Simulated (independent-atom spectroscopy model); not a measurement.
**SrGaGeH: calculated X-ray and electron spectroscopy data**

Density 4.999 g/cm³ (from a cell in the Crystallography Open Database); formula mass 231 g/mol; mass fractions Sr 37.9 %, Ga 30.2 %, Ge 31.4 %, H 0.4 %.

**Core-loss edges.** Simulated for a thin specimen: atoms × partial cross section (first Born approximation, Dirac-Hartree-Slater continuum), single scattering, no white lines or giant resonances. Listed are K, p, d and f edges from 35 to 3200 eV; where a pair is split by more than 0.35 of the window only the lower edge is given, and overlap of windows is ignored.

Conditions: 100 keV beam, collection semi-angle 10 mrad, window 100 eV.

```
edge (eV)  assignment  relative intensity  cross section (b)
      100     Ga M2,3                24.0              16000
      121     Ge M2,3                19.9              13300
      134     Sr M4,5               100.0              66700
      270     Sr M2,3                 8.6               5710
     1116     Ga L2,3                0.90                600
     1217     Ge L2,3                0.68                455
     1940       Sr L3                0.10               68.5
```

**X-ray optical constants.** Calculated from Henke scattering factors for independent atoms, n = 1 − δ + iβ; rough below about 100 eV and near edges. The attenuation length counts photoabsorption alone, and no critical angle is given where β exceeds 0.3 δ.

```csv
hν (eV),δ,β,attenuation length (μm),critical angle (°)
91.84,1.554e-02,2.024e-02,0.0531,–
106,1.225e-02,1.772e-02,0.0525,–
183.3,6.794e-03,1.072e-02,0.0502,–
580,2.025e-03,7.266e-04,0.234,–
929.7,7.678e-04,1.524e-04,0.696,2.25
2293.2,1.612e-04,4.957e-05,0.868,–
6930.3,1.874e-05,8.676e-07,16.4,0.351
22162.9,1.877e-06,8.339e-08,53.4,0.111
27300,1.240e-06,3.796e-08,95.2,0.0902
```

The total electron density is 1.33 per Å³.

**Photon attenuation.** Computed as the mass-weighted sum of elemental attenuation coefficients from the Elam tables.

| hν (keV) | μ/ρ (cm²/g) | half-value layer (mm) | photo (%) | coherent (%) | incoherent (%) |
| --- | --- | --- | --- | --- | --- |
| 3.29 | 903.0 | 0.00154 | 99.5 | 0.5 | 0.0 |
| 8.048 | 82.95 | 0.0167 | 97.3 | 2.7 | 0.1 |
| 15 | 62.43 | 0.0222 | 98.1 | 1.7 | 0.1 |
| 30 | 16.41 | 0.0845 | 96.8 | 2.5 | 0.7 |
| 40 | 7.405 | 0.187 | 94.8 | 3.6 | 1.6 |
| 59.54 | 2.472 | 0.561 | 89.5 | 5.5 | 5.1 |
| 143 | 0.3046 | 4.55 | 53.2 | 9.5 | 37.3 |
| 200 | 0.1797 | 7.72 | 33.1 | 8.6 | 58.3 |
| 356 | 0.1033 | 13.4 | 10.9 | 4.9 | 84.2 |
| 501 | 0.08338 | 16.6 | 5.4 | 3.1 | 91.5 |

**Photoelectron survey.** Simulated survey. Each area is atoms × Dirac-Hartree-Slater cross section × dipole angular factor (unpolarised light) × TPP-2M mean free path, with flat transmission and tabulated elemental binding energies, so there are no chemical shifts. The TPP-2M gap parameter is set to 0, which shortens the paths if the solid is an insulator. Listed are full shells bound by more than 14 eV, with kinetic energy above 150 eV and area above 1 % of the strongest (a doublet is listed only if both partners pass the cuts on binding and kinetic energy, and then whole if its stronger partner passes 1 %); Auger lines and the 2s levels of N, O and F are left out, and shallow levels are bands in real solids.

Conditions: photon energy 1486.7 eV, 45° between source and analyser.

```csv
binding energy (eV),assignment,relative intensity
18.7,Ga 3d,14.7
20.1,Sr 4p3/2,6.3
21.6,Sr 4p1/2,3.3
29.2,Ge 3d5/2,11.3
29.8,Ge 3d3/2,7.8
38.9,Sr 4s,3.4
100.0,Ga 3p3/2,25.5
103.5,Ga 3p1/2,13.3
120.8,Ge 3p3/2,28.4
124.9,Ge 3p1/2,14.8
134.2,Sr 3d5/2,37.3
136.0,Sr 3d3/2,25.6
159.5,Ga 3s,12.4
180.1,Ge 3s,13.3
270.0,Sr 3p3/2,47.4
280.3,Sr 3p1/2,24.3
358.7,Sr 3s,18.2
1116.4,Ga 2p3/2,100.0
1143.2,Ga 2p1/2,49.3
1217.0,Ge 2p3/2,92.4
1248.1,Ge 2p1/2,44.4
1299.0,Ga 2s,17.1
```
